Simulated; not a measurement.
## TaAlO4 (Cmmm) under strain

TaAlO4 (Cmmm) from a database structure, relaxed with r2SCAN. Space group Cmmm (No. 65), orthorhombic; a = 6.380 Å, b = 6.496 Å, c = 2.987 Å in the conventional setting, 10.32 Å³ an atom. Ta is surrounded by 6 O at 1.97–1.99 Å; Al is surrounded by 6 O at 1.93–1.94 Å; O is surrounded by 2 Al at 1.93 Å and 1 Ta at 1.97 Å; O is surrounded by 1 Al at 1.94 Å and 2 Ta at 1.99 Å.

The axes x, y and z are those of this cell:
```
CELL_PARAMETERS angstrom
3.18982 -3.24800 0.00000
3.18982 3.24800 0.00000
0.00000 0.00000 2.98713
ATOMIC_POSITIONS crystal
Ta 0.00000 0.00000 0.00000
Al 0.50000 0.50000 0.50000
O 0.69173 0.69173 0.00000
O 0.79864 0.20136 0.50000
O 0.20136 0.79864 0.50000
O 0.30827 0.30827 0.00000
```

Unstrained: With PBE the gap is 1.967 eV and direct, at Γ. With r2SCAN the gap is 2.407 eV and direct, at Γ. With HSE06 the gap is 3.489 eV and direct, at Γ. Meshes: PBE 6×6×8, r2SCAN 6×6×8, HSE06 4×4×6. Strains are changes of length per length, and xy shears are angles. After each strain the atoms were relaxed again with r2SCAN within the symmetry that the strain leaves, so tilts or polar shifts that break it weren't tested; points keep the names that they have in the unstrained zone. (Simulation; spin polarisation is off.)

Changes of the least gap in eV (an overlap counts as a negative gap):
```csv
strain,volume change (%),space group,PBE,r2SCAN,HSE06,"energy rise, r2SCAN (meV/atom)"
"xy shear, engineering strain (angle) -2.47 %",0.0,P2/m,+0.016,+0.015,+0.014,1.3
uniaxial -1.33 % along z,-1.3,Cmmm,-0.065,-0.069,-0.073,3.3
uniaxial +0.32 % along y,+0.3,Cmmm,+0.003,+0.002,0.000,0.1
```

Xy shear, engineering strain (angle) -2.47 %. HSE06: the gap goes from 3.489 to 3.503 eV (+0.014 eV); with r2SCAN the top three valence levels at Γ, grouped 1+1+1 from the top over 548 meV, become 1+1+1 over 556 meV. Stress change with r2SCAN, compression positive: xx -0.08, yy -0.02, zz -0.06, xy +1.58 GPa.

Uniaxial -1.33 % along z, other directions held. HSE06: the gap goes from 3.489 to 3.416 eV (-0.073 eV); with r2SCAN the top three valence levels at Γ, grouped 1+1+1 from the top over 548 meV, become 1+1+1 over 567 meV. Stress change with r2SCAN, compression positive: xx +1.26, yy +2.65, zz +7.63 GPa.

Uniaxial +0.32 % along y, other directions held. HSE06: the gap goes from 3.489 to 3.489 eV (0.000 eV); with r2SCAN the top three valence levels at Γ, grouped 1+1+1 from the top over 548 meV, become 1+1+1 over 555 meV. Stress change with r2SCAN, compression positive: xx -0.12, yy -1.13, zz -0.62 GPa.

Spin-orbit coupling is left out, which matters wherever the heavy atoms make up the band edges.

The meshes of the hybrids are coarse, so their gaps aren't converged to the digits shown.

The splittings at Γ are without spin-orbit coupling, which regroups them where it is of like size or larger.

Wall time of the runs with 6 atoms in the input: PBE single point (4 runs), 2.1 to 3.4 s each; r2SCAN single point (4 runs), 5.5 to 8.7 s each; HSE06 single point (4 runs), 55 to 65 s each. They ran on 4 threads of Arm Neoverse V1. Launch command: `dft run input.yaml --threads 4 --pin off --max-ram 4608MiB --backend cpu --events-out ev --progress --plain --runs-dir out`. The times give a sense of scale, and aren't a controlled comparison. The hosts were shared, and the program was a development build.
